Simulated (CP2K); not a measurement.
## WO3 under changes of volume

One of the cells (13.785 Å³/atom); the others are scaled copies at fixed shape and fractional positions:

```
W O
1.0
     3.80620    0.00000    0.00000
     0.00000    3.80620    0.00000
     0.00000    0.00000    3.80620
W O
1 3
Direct
  0.00000 0.00000 0.00000
  0.50000 0.00000 0.00000
  0.00000 0.50000 0.00000
  0.00000 0.00000 0.50000
```

The cell comes from a database or a generator and needn't be the stable form of this composition.

| Property | Result |
| --- | --- |
| Program | CP2K 2026.2 |
| Functional | LDA |
| Potentials or basis | GTH_POTENTIALS W GTH-PADE-q14, O GTH-PADE-q6; TZVP-MOLOPT-PBE-GTH basis |
| Density cutoff | 8163 eV |
| k mesh | 7 × 7 × 7 |
| Occupations | fermi-dirac, width 0.0259 eV |
| Spin | no spin polarisation |

| volume (Å³/atom) | energy over the lowest point (meV/atom) | pressure (GPa) | gap on the mesh (eV) |
| --- | --- | --- | --- |
| 12.958 | 0.00 | -49.8 | 0.34 |
| 13.234 | 89.22 | -53.7 | 0.31 |
| 13.510 | 184.22 | -56.5 | 0.29 |
| 13.785 | ? | ? | ? |
| 14.061 | 385.13 | -59.7 | 0.27 |
| 14.337 | 488.45 | -60.3 | 0.26 |
| 14.612 | 592.34 | -60.5 | 0.26 |

Q: What does the run at 13.785 Å³/atom give?

A: Energy over the lowest point 283.47 meV/atom; pressure -58.5 GPa; gap on the mesh 0.27 eV.

Worked out: A Birch-Murnaghan fit of order 3 (a polynomial in V^(-2/3)) to the other rows has no minimum within the range. It gives 283.08 meV/atom at 13.785 Å³/atom, against the run's 283.47, and -dE/dV = -58.5 GPa, against -58.5. A parabola through the other rows of the gap, of slope -0.625 eV per unit of ln V there, gives 0.28 eV, against the run's 0.27.

Energies are extrapolated to zero smearing.

Caveats: spin-orbit coupling is left out, which moves the levels of the heavy elements; an odd mesh through Γ misses points on the zone boundary, where band edges often lie; the basis of atomic orbitals isn't converged, which shifts pressures, moduli and gaps.

Run times: 7 timed runs behind this (LDA single point; inputs of 4 atoms) took 28 to 57 s of wall time each (median 52 s), on one thread of Arm Neoverse V1. Launch command: `OMP_NUM_THREADS=1 cp2k.psmp -i wo3_eos.inp -o wo3_eos.out`. The hosts were shared with other jobs, which can slow a run.
